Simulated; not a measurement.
# Structures of AlGaN₂: which is lowest?

Plane-wave DFT with scalar-relativistic PAW potentials, cutoff 420 eV, Γ-centred meshes chosen by cell and gap, Gaussian smearing with energies taken to zero width. Every cell was relaxed (cell and atoms) in a run of its own, within the symmetry of its start. Functional: LDA.

Relaxed structures (starts from databases or built by putting these elements on another compound's sites):
A. P-4m2, 4 atoms in the computed cell, a = 3.115 Å, c = 4.384 Å; sites (symmetry × multiplicity) Al -4m2 × 1, Ga -4m2 × 1, N 2mm. × 2; start: database
B. P3m1, 4 atoms in the computed cell, a = 3.119 Å, c = 5.052 Å; sites (symmetry × multiplicity) Al 3m. × 1, Ga 3m. × 1, N 3m. × 1 + 3m. × 1; start: database

Problem. Rank them by energy. Could pressure change the order?

Solution.
| structure | group | E − E(lowest) (meV/atom) | V (Å³/atom) | gap on mesh (eV) |
| --- | --- | --- | --- | --- |
| B | P3m1 | 0.0 | 10.64 | 3.09 |
| A | P-4m2 | 7.5 | 10.64 | 3.05 |

B is lowest, 8 meV/atom under A. The two lowest differ in volume by under 3 %, too little for a first-order estimate of what pressure does to that pair (other pairs aren't weighed here); with rigid cells even 3 % in favour of the higher one would need about 4 GPa. Other structures may lie lower than all of these, and vibrations aren't counted.

Of two timed runs behind this (LDA cell relaxation; inputs of 4 atoms), the shorter needed 27 s of wall time and the longer 30 s, on one thread of Intel Xeon 6975P-C (Granite Rapids) or Intel Xeon Platinum 8488C (Sapphire Rapids). The hosts were shared, so the times are rough. The program was a development build.
